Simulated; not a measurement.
# Ga₂AsP (R3m), stationary points along a deformation path

These are results of DFT r2SCAN, scalar-relativistic, plane waves, PAW, not measurements. Settings: plane waves to 500 eV, k-mesh 12×12×12 (Γ-centred), Gaussian smearing 0.05 eV. No spin polarisation. Energies are free energies at this smearing, counted from the undisturbed cell; pressure is positive in compression.

The starting cell (as given, not relaxed at this level; it stands at 0.0 GPa, and it needn't be the usual structure):

```yaml
crystal:
  lattice:
    - [1.96511, 1.13456, 6.41726]
    - [-1.96511, 1.13456, 6.41726]
    - [0.00000, -2.26911, 6.41726]
  atoms:
    - { symbol: Ga, position: [0.99756, 0.99756, 0.99756] }
    - { symbol: Ga, position: [0.50249, 0.50249, 0.50249] }
    - { symbol: P, position: [0.62502, 0.62502, 0.62502] }
    - { symbol: As, position: [0.12493, 0.12493, 0.12493] }
```

At fixed volume and fractional coordinates, lengths along (0.000, 0.000, 1.000) are scaled against those across it; ρ is that ratio over its starting value. V = 21.461 Å³/atom. Δσ is the stress along the axis less the mean stress across it (compression positive).

```csv
ρ,ΔE (meV/atom),Δσ (GPa),space group
0.850,235.6,34.69,R3m
0.920,58.2,16.10,R3m
0.960,13.6,7.50,R3m
1.000,0.0,0.08,R3m
1.050,17.2,-7.81,R3m
1.100,63.7,-14.45,R3m
1.200,218.1,-24.84,R3m
```

How does the stress give the slope of the energy, and where is the energy stationary?

Along the path d ln(length) is 2/3 d ln ρ on the axis and −1/3 d ln ρ across it, so dE/d ln ρ = −(2/3) V Δσ: the energy falls with ρ where Δσ is positive. Δσ vanishes or changes sign between ρ = 1.000 and 1.050, a minimum (near 1.00 by linear interpolation). Pairs of stationary points between two samples would go unseen, and could change a minimum read from distant neighbours into a maximum.

Integrate that slope from ρ = 1 to 0.850 by the trapezoid rule.

With V/N in Å³ and 1 eV/Å³ = 160.2 GPa the slopes at ρ = 1.000, 0.960, 0.920, 0.850 are -8, -670, -1438, -3098 meV/atom per unit of ln ρ. The steps add 13.8 + 44.9 + 179.5 = 238.2 meV/atom, against 235.6 from the energies; the trapezoid rule misses the curvature of the slope within each step.

Forces appear on the atoms along this scan, and letting them relax would lower the energy and soften the response. The gap closes along the scan, which can put kinks into the curve.

Run times: 7 of the runs behind this (r2SCAN single point; inputs of 4 atoms) took 39 to 60 s of wall time each (median 43 s), on one thread of Intel Xeon 6975P-C (Granite Rapids). Launch command: `dft run input.yaml --threads 1 --pin off --max-ram 2560MiB --backend cpu --events-out ev --progress --plain --runs-dir out`. The hosts were shared with other jobs. The program was a development build.
